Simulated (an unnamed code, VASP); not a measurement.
HfH2: VASP beside the unnamed code

```
Hf H
1.0
    -1.74541    1.74541    2.15590
     1.74541   -1.74541    2.15590
     1.74541    1.74541   -2.15590
Hf H
1 2
Direct
  0.00000 0.00000 0.00000
  0.25000 0.75000 0.50000
  0.75000 0.25000 0.50000
```

The cell comes from a database or a generator and needn't be the stable form of this composition.

Alike in both runs: functional PBE; k mesh 8 × 8 × 8; occupations gaussian, width 0.1 eV; no spin polarisation.

The unnamed code relaxed the structure, and its values are those at the end. VASP's run is a single point on that final structure, the one shown.

|  | VASP | unnamed code |
| --- | --- | --- |
| version | VASP 6.6.1 | unnamed code |
| potentials or method | VASP PAW PBE potentials, release 64 (Hf_pv, H) | scalar-relativistic, plane waves, PAW |
| plane-wave cutoff (eV) | 520 | 420 |
| valence electrons in the cell | 12 | 28 |

```tsv
	VASP	unnamed code	unnamed code less VASP
gap on the k mesh at the Fermi level (eV)	none	none	-
pressure (GPa)	-0.9	-0.1	+0.74
```

A gap of «none» marks a metal or a gap that the smearing closes. The two sets of potentials don't hold the same shells in valence.

Spin-orbit coupling is left out, which matters for the levels of Hf.

How long it took:

|  | VASP | unnamed code |
| --- | --- | --- |
| wall time | not given | 7.6 s |
| run on | 1 core | 1 thread |
| processor | Intel Xeon 6975P-C (Granite Rapids) | Arm Neoverse V1 |
| launch command | `mpirun -np 1 vasp_std > vasp.out` | `dft run input.yaml --threads 1 --pin off --max-ram 2560MiB --backend cpu --events-out ev --progress --plain --runs-dir out` |

Each run was timed once on a shared host, so it is rough. The unnamed code's time covers its whole relaxation, of 4 steps. The unnamed code was a development build.
